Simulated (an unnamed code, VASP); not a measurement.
**ZrH2: VASP beside the unnamed code**

Contents of INCAR:

```
SYSTEM = ZrH2
PREC = Accurate
ENCUT = 600
EDIFF = 1E-6
ISMEAR = 0
SIGMA = 0.1
LREAL = .FALSE.
LASPH = .TRUE.
NELM = 60
ALGO = Normal
ISIF = 3
LWAVE = .FALSE.
LCHARG = .FALSE.
GGA = PE
IBRION = 2
NSW = 100
EDIFFG = -0.005
```

The input KPOINTS:

```
regular mesh
0
G
  16 16 16
  0 0 0
```

File POSCAR:

```
ZrH2
1.0
    0.0000000000      2.4092250000      2.4092250000
    2.4092250000      0.0000000000      2.4092250000
    2.4092250000      2.4092250000      0.0000000000
Zr H
1 2
Direct
    0.0000000000      0.0000000000      0.0000000000
    0.7500000000      0.7500000000      0.7500000000
    0.2500000000      0.2500000000      0.2500000000
```

Input for the unnamed code:

```yaml
crystal:
  lattice:
    - [0.0, 2.409225, 2.409225]
    - [2.409225, 0.0, 2.409225]
    - [2.409225, 2.409225, 0.0]
  atoms:
    - { symbol: Zr, position: [0.0, 0.0, 0.0] }
    - { symbol: H, position: [0.75, 0.75, 0.75] }
    - { symbol: H, position: [0.25, 0.25, 0.25] }
basis:
  ecutwfc: 420
kpoints:
  mp_grid: { grid: [16, 16, 16] }
hamiltonian:
  xc: pbe
scf:
  occupations: { method: gaussian, width: 0.1 }
output:
  forces: true
  stress: true
  eigenvalues: true
relax:
  adjacent_minimum: "off"
  f_tol: 0.005
  max_steps: 80
  cell: { stress_tol: 0.05 }
```

The cell is a database's computed one.

Alike in both runs: task relaxation of cell and atoms; functional PBE; k mesh 16 × 16 × 16; occupations gaussian, width 0.1 eV; no spin polarisation.

```csv
,VASP,unnamed code
version,VASP 6.6.1,unnamed code
potentials or method,"VASP PAW PBE potentials, release 64 (Zr_sv, H)","scalar-relativistic, plane waves, PAW"
plane-wave cutoff (eV),600,420
valence electrons in the cell,14,14
```

The unnamed code gave:

* gap on the k mesh at the Fermi level, each at its own relaxed structure (eV): none
* relaxed volume (Å³/atom): 9.26
* relaxed cell length with the largest relative difference (Å): 3.400

Question: What did VASP give for the same quantities?

Answer: gap on the k mesh at the Fermi level, each at its own relaxed structure (eV): none; relaxed volume (Å³/atom): 9.27; relaxed cell length with the largest relative difference (Å): 3.400.

A gap of «none» marks a metal or a gap that the smearing closes.
